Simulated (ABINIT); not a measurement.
# Sn2Pt (Fm-3m) in ABINIT: band structure with PBEsol

Aim: the band structure of Sn2Pt with PBEsol.

Program: ABINIT 10.8.3 (patched build). These are calculated values, not measurements. Logs are shortened: lines on timing, memory, paths and dates and some standing lists are left out, and cuts for length are marked. The log counts tension as positive stress, the text compression.

### 1 The crystal as given

The structure is cubic, space group Fm-3m (No. 225). The conventional cell has a = 6.425 Å, b = 6.425 Å, c = 6.425 Å, α = 90.00°, β = 90.00°, γ = 90.00°. Around Pt (site symmetry m-3m) lie 8 Sn at 2.78 Å. Sn (site symmetry -43m) has 4 Pt at 2.78 Å as nearest neighbours.

### 2 Band structure, PBEsol

run.abi reads:

```
ndtset 2

pp_dirpath "./"
pseudos "Pt.upf, Sn.upf"

acell 8.5853301607 8.5853301607 8.5853301607
rprim
     0.0000000000     0.7071067812     0.7071067812
     0.7071067812     0.0000000000     0.7071067812
     0.7071067812     0.7071067812     0.0000000000
ntypat 2
znucl 78 50
natom 3
typat 1 2 2
xred
     0.0000000000     0.0000000000     0.0000000000
     0.7500000000     0.7500000000     0.7500000000
     0.2500000000     0.2500000000     0.2500000000

ecut 42.0

ixc -116133

occopt 3
tsmear 0.00183747

nstep 100

iomode 3
prtwf 0
prteig 0
prtebands 0
prtden1 1

kptopt1 1
ngkpt1 7 7 7
nshiftk1 1
shiftk1 0.0 0.0 0.0
nband1 28
tolvrs1 1.0e-10

iscf2 -2
getden2 1
nband2 34
nbdbuf2 4
tolwfr2 1.0e-11
kptopt2 -9
ndivsm2 6
prteig2 1
kptbounds2
     0.0000000000     0.0000000000     0.0000000000
     0.5000000000     0.0000000000     0.5000000000
     0.5000000000     0.2500000000     0.7500000000
     0.3750000000     0.3750000000     0.7500000000
     0.0000000000     0.0000000000     0.0000000000
     0.5000000000     0.5000000000     0.5000000000
     0.6250000000     0.2500000000     0.6250000000
     0.5000000000     0.2500000000     0.7500000000
     0.5000000000     0.5000000000     0.5000000000
     0.3750000000     0.3750000000     0.7500000000
```

Potentials or basis: PseudoDojo NC SR PBEsol v0.4.1 standard.

On the command line:

```
> abinit run.abi > log 2>&1
```

run.abo:

```text
.Version 10.8.3 of ABINIT
 DATASET    1 : space group Fm -3 m (#225); Bravais cF (face-center cubic)
================================================================================
 Values of the parameters that define the memory need for DATASET  1.
     intxc =       0    ionmov =       0      iscf =       7    lmnmax =       8
     lnmax =       8     mgfft =      54  mpssoang =       4    mqgrid =    3001
     natom =       3  nloc_mem =       1    nspden =       1   nspinor =       1
    nsppol =       1      nsym =      48    n1xccc =    2501    ntypat =       2
    occopt =       3   xclevel =       2
       mpw =        5847          nfft =      157464          nkpt =          20
================================================================================
================================================================================

 DATASET    2 : space group Fm -3 m (#225); Bravais cF (face-center cubic)
================================================================================
 Values of the parameters that define the memory need for DATASET  2.
     intxc =       0    ionmov =       0      iscf =      -2    lmnmax =       8
     lnmax =       8     mgfft =      54  mpssoang =       4    mqgrid =    3001
     natom =       3  nloc_mem =       1    nspden =       1   nspinor =       1
    nsppol =       1      nsym =      48    n1xccc =    2501    ntypat =       2
    occopt =       3   xclevel =       2
       mpw =        5865          nfft =      157464          nkpt =         103
================================================================================
================================================================================

--------------------------------------------------------------------------------
------------- Echo of variables that govern the present computation ------------
--------------------------------------------------------------------------------
 -outvars: echo values of preprocessed input variables --------
            acell      8.5853301607E+00  8.5853301607E+00  8.5853301607E+00 Bohr
              amu      1.95080000E+02  1.18710000E+02
             ecut      4.20000000E+01 Hartree
           getden1          0
           getden2          1
             iscf1          7
             iscf2         -2
                       outvar_i_n : Printing only first  50 k-points.
              ixc     -116133
           jdtset        1    2
                       outvar_i_n : Printing only first  50 k-points.
           kptopt1          1
           kptopt2         -9
         kptrlatt        7    0    0      0    7    0      0    0    7
          kptrlen1     6.00973111E+01
          kptrlen2     3.00000000E+01
            natom           3
            nband1         28
            nband2         34
           nbdbuf1          0
           nbdbuf2          4
           ndtset           2
           ndivsm1          0
           ndivsm2          6
            ngfft          54      54      54
             nkpt1         20
             nkpt2        103
            nstep         100
             nsym          48
           ntypat           2
           occopt           3
        prtebands           0
           prteig1          0
           prteig2          1
            prtwf           0
            rprim      0.0000000000E+00  7.0710678120E-01  7.0710678120E-01
                       7.0710678120E-01  0.0000000000E+00  7.0710678120E-01
                       7.0710678120E-01  7.0710678120E-01  0.0000000000E+00
           shiftk1     0.00000000E+00  0.00000000E+00  0.00000000E+00
           shiftk2     5.00000000E-01  5.00000000E-01  5.00000000E-01
          spgroup         225
           tolvrs1     1.00000000E-10
           tolvrs2     0.00000000E+00
           tolwfr1     0.00000000E+00
           tolwfr2     1.00000000E-11
           tsmear      1.83747000E-03 Hartree
            typat      1  2  2
                       outvars : Printing only first  50 k-points.
           xangst      0.0000000000E+00  0.0000000000E+00  0.0000000000E+00
                       4.8187499968E+00  4.8187499968E+00  4.8187499968E+00
                       1.6062499989E+00  1.6062499989E+00  1.6062499989E+00
            xcart      0.0000000000E+00  0.0000000000E+00  0.0000000000E+00
[... 216 lines left out ...]
 -4.5287E-01 -4.5287E-01 -9.7515E-02  1.4263E-01  1.4263E-01  1.4263E-01
  2.0494E-01  2.0494E-01  2.3081E-01  4.2759E-01  4.2759E-01  4.2759E-01
  4.3892E-01  4.3892E-01  4.3892E-01  4.8465E-01  4.8465E-01  4.8465E-01
  4.9990E-01  6.1921E-01  6.7024E-01  6.7024E-01
 Non-SCF case, kpt    2 (  0.02941  0.00000  0.02941), residuals and eigenvalues=
  5.64E-12  2.42E-12  5.54E-12  2.80E-12  8.42E-12  8.31E-12  9.11E-12  3.53E-12
[... 1208 lines left out ...]
  4.8192E-01  4.9940E-01  5.1435E-01  5.8788E-01  6.0724E-01  6.4916E-01
  7.2232E-01  7.8480E-01  7.9511E-01  8.0935E-01
 Non-SCF case, kpt  103 (  0.37500  0.37500  0.75000), residuals and eigenvalues=
  3.93E-12  3.42E-12  9.02E-12  3.23E-12  6.44E-12  4.11E-12  9.46E-12  1.54E-12
  3.15E-12  8.56E-12  2.55E-12  3.68E-12  4.35E-12  7.61E-12  2.52E-12  4.28E-12
  2.80E-12  1.66E-12  7.18E-12  7.92E-12  3.69E-12  2.83E-12  1.53E-12  3.93E-12
  5.11E-12  7.66E-12  7.90E-12  5.06E-12  3.84E-12  4.57E-12  1.82E-09  1.36E-06
  6.57E-06  1.72E-05
 -3.3041E+00 -1.6183E+00 -1.6183E+00 -1.6183E+00 -4.6390E-01 -4.6260E-01
 -4.6244E-01 -4.6028E-01 -4.5999E-01 -4.5938E-01 -4.5927E-01 -4.5763E-01
 -4.5729E-01 -4.5508E-01  2.9213E-02  3.5765E-02  1.0467E-01  1.6349E-01
  1.8820E-01  1.9015E-01  2.0514E-01  2.2891E-01  2.5476E-01  3.5036E-01
  4.7050E-01  5.1182E-01  5.2311E-01  5.9694E-01  6.1194E-01  6.5719E-01
  7.2422E-01  7.7399E-01  7.8908E-01  8.0119E-01

--- !ResultsGS
iteration_state: {dtset: 2, }
comment   : Summary of ground state results
lattice_vectors:
- [  0.0000000,   6.0707452,   6.0707452, ]
- [  6.0707452,   0.0000000,   6.0707452, ]
- [  6.0707452,   6.0707452,   0.0000000, ]
lattice_lengths: [   8.58533,    8.58533,    8.58533, ]
lattice_angles: [ 60.000,  60.000,  60.000, ] # degrees, (23, 13, 12)
lattice_volume:   4.4746184E+02
convergence: {deltae:  0.000E+00, res2:  0.000E+00, residm:  9.995E-12, diffor:  0.000E+00, }
etotal    :  -2.87867268E+02
entropy   :   0.00000000E+00
fermie    :   3.40699864E-01
cartesian_stress_tensor: null
pressure_GPa: null
xred      :
- [  0.0000E+00,   0.0000E+00,   0.0000E+00, Pt]
- [  7.5000E-01,   7.5000E-01,   7.5000E-01, Sn]
- [  2.5000E-01,   2.5000E-01,   2.5000E-01, Sn]
cartesian_forces: null
force_length_stats: {min: null, max: null, mean: null, }
...

 Integrated electronic density in atomic spheres:
 ------------------------------------------------
 Atom  Sphere_radius  Integrated_density
    1        2.00000         14.54899835
    2        2.00000         10.53056530
    3        2.00000         10.53056530
================================================================================

 ----iterations are completed or convergence reached----

 Mean square residual over all n,k,spin=   46.496E-13; max=  99.945E-13
 reduced coordinates (array xred) for    3 atoms
       0.000000000000      0.000000000000      0.000000000000
       0.750000000000      0.750000000000      0.750000000000
       0.250000000000      0.250000000000      0.250000000000

 cartesian coordinates (angstrom) at end:
    1      0.00000000000000     0.00000000000000     0.00000000000000
    2      4.81874999681947     4.81874999681947     4.81874999681947
    3      1.60624999893982     1.60624999893982     1.60624999893982
 length scales=  8.585330160700  8.585330160700  8.585330160700 bohr
              =  4.543161066038  4.543161066038  4.543161066038 angstroms
 Eigenvalues (hartree) for nkpt= 103  k points:
 kpt#   1, nband= 34, wtk=  1.00000, kpt=  0.0000  0.0000  0.0000 (reduced coord)
  -3.30410   -1.61828   -1.61828   -1.61828   -0.46632   -0.46632   -0.46252   -0.46252
  -0.46252   -0.45720   -0.45720   -0.45720   -0.45287   -0.45287   -0.09752    0.14263
   0.14263    0.14263    0.20494    0.20494    0.23081    0.42759    0.42759    0.42759
   0.43892    0.43892    0.43892    0.48465    0.48465    0.48465    0.49990    0.61921
   0.67024    0.67024
 kpt#   2, nband= 34, wtk=  1.00000, kpt=  0.0294  0.0000  0.0294 (reduced coord)
  -3.30410   -1.61828   -1.61828   -1.61828   -0.46631   -0.46625   -0.46253   -0.46249
  -0.46249   -0.45722   -0.45722   -0.45720   -0.45295   -0.45288   -0.09701    0.14096
   0.14279    0.14279    0.20464    0.20498    0.23276    0.41582    0.41582    0.42834
   0.43192    0.44924    0.44924    0.48107    0.48725    0.48725    0.50723    0.62182
   0.67017    0.67322
 kpt#   3, nband= 34, wtk=  1.00000, kpt=  0.0588  0.0000  0.0588 (reduced coord)
  -3.30410   -1.61828   -1.61828   -1.61828   -0.46629   -0.46604   -0.46256   -0.46243
  -0.46243   -0.45728   -0.45728   -0.45719   -0.45318   -0.45288   -0.09549    0.13641
   0.14326    0.14326    0.20375    0.20509    0.23811    0.39942    0.39942    0.41547
   0.43064    0.46079    0.46079    0.47394    0.49553    0.49553    0.52220    0.62799
[... 587 lines left out ...]
   0.48385    0.49486    0.50445    0.57631    0.60187    0.64302    0.72595    0.78416
   0.80543    0.80707
 kpt# 102, nband= 34, wtk=  1.00000, kpt=  0.3875  0.3875  0.7250 (reduced coord)
  -3.30410   -1.61830   -1.61829   -1.61829   -0.46355   -0.46256   -0.46233   -0.46040
  -0.46006   -0.45932   -0.45920   -0.45780   -0.45719   -0.45548    0.02646    0.03328
   0.11115    0.16200    0.18400    0.19216    0.20693    0.22925    0.26076    0.35350
   0.48192    0.49940    0.51435    0.58788    0.60724    0.64916    0.72232    0.78480
   0.79511    0.80935
 kpt# 103, nband= 34, wtk=  1.00000, kpt=  0.3750  0.3750  0.7500 (reduced coord)
  -3.30410   -1.61830   -1.61829   -1.61829   -0.46390   -0.46260   -0.46244   -0.46028
  -0.45999   -0.45938   -0.45927   -0.45763   -0.45729   -0.45508    0.02921    0.03576
   0.10467    0.16349    0.18820    0.19015    0.20514    0.22891    0.25476    0.35036
   0.47050    0.51182    0.52311    0.59694    0.61194    0.65719    0.72422    0.77399
   0.78908    0.80119

== END DATASET(S) ==============================================================
================================================================================

 -outvars: echo values of variables after computation  --------
            acell      8.5853301607E+00  8.5853301607E+00  8.5853301607E+00 Bohr
           etotal1    -2.8786726830E+02
            fcart1    -3.4651908782E-31 -5.7753181303E-32  2.3101272521E-31
                       1.7325954391E-30  6.3528499434E-31 -2.5411399773E-30
                      -1.3860763513E-30 -5.7753181303E-31  2.3101272521E-30
            rprim      0.0000000000E+00  7.0710678120E-01  7.0710678120E-01
                       7.0710678120E-01  0.0000000000E+00  7.0710678120E-01
                       7.0710678120E-01  7.0710678120E-01  0.0000000000E+00
           strten1    -6.8152965051E-05 -6.8152965051E-05 -6.8152965051E-05
                       0.0000000000E+00  0.0000000000E+00  0.0000000000E+00
           xangst      0.0000000000E+00  0.0000000000E+00  0.0000000000E+00
                       4.8187499968E+00  4.8187499968E+00  4.8187499968E+00
                       1.6062499989E+00  1.6062499989E+00  1.6062499989E+00
             xred      0.0000000000E+00  0.0000000000E+00  0.0000000000E+00
                       7.5000000000E-01  7.5000000000E-01  7.5000000000E-01
                       2.5000000000E-01  2.5000000000E-01  2.5000000000E-01
 Calculation completed.
```

Run time: 8.9 min. Hardware: 1 thread of Arm Neoverse V2, shared host; peak memory 0.39 GiB.

What came out:

- Free energy: -7833.2674 eV
- Pressure: 2.0 GPa
- Band gap on the k mesh: none (metal or under the smearing width)
- Valence electrons inside the program's atomic spheres: Pt 14.55; Sn 10.53

Levels at the corners of the path, in eV from the Fermi level:
```
point  band 19  band 20  band 21  band 22  band 23  band 24  band 25  band 26  band 27  band 28
    Γ    -3.69    -3.69    -2.99     2.36     2.36     2.36     2.67     2.67     2.67     3.92
    X    -3.99    -3.60    -3.57    -3.48    -3.48    -0.61     2.00     7.07     7.07     7.48
    W    -3.98    -3.77    -3.77    -3.57    -2.29     2.12     2.12     4.26     4.96     6.38
    K    -4.15    -4.10    -3.69    -3.04    -2.34     0.26     3.53     4.66     4.96     6.97
    Γ    -3.69    -3.69    -2.99     2.36     2.36     2.36     2.67     2.67     2.67     3.92
    L    -4.16    -3.65    -3.65    -0.75    -0.75     0.64     0.92     2.72     2.72     7.94
    U    -4.15    -4.10    -3.69    -3.04    -2.34     0.26     3.53     4.66     4.96     6.97
    W    -3.98    -3.77    -3.77    -3.57    -2.29     2.12     2.12     4.26     4.96     6.38
    L    -4.16    -3.65    -3.65    -0.75    -0.75     0.64     0.92     2.72     2.72     7.94
    K    -4.15    -4.10    -3.69    -3.04    -2.34     0.26     3.53     4.66     4.96     6.97
```

Caveat: spin-orbit coupling is left out, which moves the levels of the heavy elements.
